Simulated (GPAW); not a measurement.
The system is TaSeS.

```
Ta Se S
1.0
     3.43333    0.00000    0.00000
    -1.71666    2.97335    0.00000
     0.00000    0.00000    6.39995
Ta Se S
1 1 1
Direct
  0.00000 0.00000 0.01060
  0.66667 0.33333 0.74391
  0.33333 0.66667 0.24549
```

The cell comes from a database or a generator and needn't be the stable form of this composition.

Base run:

| Item | Value |
| --- | --- |
| Program | GPAW 26.7.0 |
| Functional | PBEsol |
| Potentials or basis | PAW data sets generated in the run's folder for this functional |
| Cutoff | 600 eV |
| Basis | pw |
| k mesh | 7 × 7 × 4 |
| Occupations | fermi-dirac, width 0.05 eV |
| Spin | no spin polarisation |

Its results: pressure -4.2 GPa; largest force 0.375 eV/Å.

Task: The run is repeated on the same cell with these changes: functional from PBEsol to r2SCAN; potentials or basis from PAW data sets generated in the run's folder for this functional to GPAW PAW data sets (gpaw-data 1.2.1). What comes out?

Result: Pressure -1.6 GPa; largest force 0.440 eV/Å.

Caveats: this functional lacks dispersion, which binds the layers, so the pressure and a relaxed spacing across them are unreliable (some runs); the PAW data sets were made with another functional, which shifts forces and pressure a little (some runs).

Not every run made on this cell is shown here.

Wall time of the runs with 3 atoms in the input: PBEsol band structure, 70 s; r2SCAN band structure, 2.7 min. They ran on one thread of Arm Neoverse V2. The times give a sense of scale, and aren't a controlled comparison. The hosts were shared, so the times are rough.
